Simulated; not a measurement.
Fermi surface of Pd (Fm-3m)

```xyz
1
Lattice="0.0000 1.9554 1.9554 1.9554 0.0000 1.9554 1.9554 1.9554 0.0000" Properties=species:S:1:pos:R:3 pbc="T T T"
Pd    0.0000    0.0000    0.0000
```

Conventional cell: a = 3.911 Å, b = 3.911 Å, c = 3.911 Å, α = 90.00°, β = 90.00°, γ = 90.00°. Around Pd (atom 1) lie 12 Pd at 2.77 Å.

Level of theory, where no other is named: r²SCAN, all-electron LAPW, scalar-relativistic. k mesh 16×16×16, fine mesh 24×24×24, Fermi-Dirac smearing of 0.100 eV, basis error target 1 meV/atom. The cell was relaxed by PAW under this functional.

Levels and slopes are solved on a 24×24×24 mesh, and each state is taken as quadratic over its cell.

**Question.** What is the density of states at the Fermi level, and which bare Sommerfeld coefficient follows?

**Answer.** N(E_F) = 2.45 states/eV/atom (both spins), so γ = (π²/3) k_B² N(E_F) = 5.77 mJ/(mol-atom K²) without electron-phonon or spin-fluctuation enhancement.

**Question.** What Drude plasma energy and σ/τ do the band velocities give?

**Answer.** (ħω_p,α)² = (e²/ε₀VN_k) Σ_nkσ (∂E/∂k_α)² δ(E − E_F) gives ħω_p = (7.38, 7.38, 7.38) eV along x, y, z, and σ/τ = ε₀ω_p² = 11.1×10²⁰ Ω⁻¹m⁻¹s⁻¹ along x. Weighted by the density of states, the mean Fermi speed is 0.263×10⁶ m/s; the surface has an area of 35.1 Å⁻² for each spin direction.

**Question.** Which bands cross the Fermi level, and what do they carry?

**Answer.** 

```
band  filled part  N (states/eV/cell)  speed (10⁶ m/s)  5th to 95th percentile  area (Å⁻²)        filling
   1         1.00              0.0474            0.499            0.29 to 0.70        1.29    nearly full
   2         0.82                2.18            0.187            0.06 to 0.33        22.3  partly filled
   3         0.19               0.216            0.971            0.80 to 1.27        11.5  partly filled
```

**Question.** Map the plane k₃ = 0 of the mesh: how many bands lie under the Fermi level at each point, counted from the least on the plane?

**Answer.** k₁ runs to the right and k₂ upwards, each from −½ to ½ with 0 in the middle (the axes needn't be at right angles):
```
011111222222222211111110
111222222222222222222201
112222222222332222222221
112222222223333333333221
112222222223333333333221
122222222233333333333221
122222222333333333333221
122222223333333333333221
222222233333333333333222
222222333333333333333222
222233333333333333333322
222333333333333333333322
222333333333333333333222
222233333333333333322222
222233333333333333222222
112233333333333332222222
112233333333333322222222
112233333333333222222222
112233333333332222222221
112233333333332222222221
112222222223322222222221
110222222222222222222211
001111111222222222211111
001111111222222211111110
```

**Question.** On PAW files the program sums the optical response inside the mesh cells, interband lines and its own Drude term. Where does ε₁ rise through zero (a sharp plasmon if ε₂ is small there), and how much light is reflected?

**Answer.** 

```
Fine mesh                         : 24, 24, 24
Window top                        : 20 eV
Line width                        : 0.25 eV
Drude damping                     : 0.03 eV
ε₁ rises through zero at x        : 7.73 eV
ε₂ there x                        : 1.43
Plasma energy (x, y, z)           : 7.377, 7.377, 7.377 eV
Reflectivity at 1 eV, x-polarised : 0.8303
Reflectivity at 2 eV, x-polarised : 0.7378
Reflectivity at 3 eV, x-polarised : 0.6694
```

The plasma energy here is the program's own sum at the run's smearing; it differs from the value above by up to 0 %, through mesh and smearing.

**Question.** What does PAW give for the same cell?

**Answer.** N(E_F) = 2.44 states/eV/atom and ħω_p,x = 7.38 eV.

Known limits: large density of states at the Fermi level, a magnetic or distorted state may lie lower; these sums move with the mesh, by several per cent and more for small sheets; frozen-core PAW files fitted under PBE, their cores solved anew for the functional of the run.

Time and hardware: of two timed runs behind this (r2SCAN band structure), the shorter needed 24 s of wall time and the longer 30 s, on one thread of AMD EPYC 9R45 (Zen 5). Launch command: `dft run input.yaml --threads 1 --pin off --max-ram 3072MiB --backend cpu --events-out ev --progress --plain --runs-dir out`. The hosts were shared, and the program was a development build.
